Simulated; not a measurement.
Structure: LaN (started from an entry of an open crystallographic database), at its r2SCAN minimum. The symmetry is Fm-3m (No. 225, cubic); conventional cell a = 5.306 Å, 18.67 Å³ an atom. Around La lie 6 N at 2.65 Å; around N lie 6 La at 2.65 Å.

```cif
data_structure
_symmetry_space_group_name_H-M 'P 1'
_symmetry_Int_Tables_number 1
_cell_length_a 3.7516
_cell_length_b 3.7516
_cell_length_c 3.7516
_cell_angle_alpha 60.000
_cell_angle_beta 60.000
_cell_angle_gamma 60.000
_cell_volume 37.34
loop_
_atom_site_label
_atom_site_type_symbol
_atom_site_fract_x
_atom_site_fract_y
_atom_site_fract_z
_atom_site_occupancy
La1 La 0.00000 0.00000 0.00000 1
N1 N 0.50000 0.50000 0.50000 1
```

The questions ask for values computed with an electronic-structure code on this geometry. No spin polarisation and no zero-point or thermal motion.

Given (8×8×8 mesh): With PBE the bands overlap by 0.01 eV (counted from 1, band 8 peaks at X–U (0.10 of the way from X) and band 9 bottoms out at Γ–X (0.90 of the way from Γ)): no gap.

Q: What does r2SCAN give for the gap (8×8×8 mesh)?

A: With r2SCAN the gap is 0.20 eV and direct, at X.

Q: How does the gap change from PBE to HSE06 (6×6×6)?

A: HSE06 gives a direct gap of 0.79 eV at X.

Q: How does the gap change from PBE to PBE0 (6×6×6)?

A: The PBE0 gap is direct at X: 1.47 eV.

Q: Roughly how does the cost of the LDA run (8×8×8) compare with r2SCAN's (8×8×8)?

A: About 0.5 times as much (2.8 core-seconds against 6 core-seconds, on 2 threads of Arm Neoverse N1, with other jobs on the host).

Spin-orbit coupling is left out.

Where an edge lies off the special points, it is a point of the mesh or the k point where a search put PBE's edge or least direct gap, reused for the other functionals, whose own edges may lie a little apart; PBE's own value is read along its path and can be a few hundredths of an eV high.

Gaps or overlaps of about a tenth of an eV are at the limit of these meshes: between the points read a gap can be smaller or closed.

The meshes of the hybrids are coarse, so their gaps aren't converged to the digits shown.
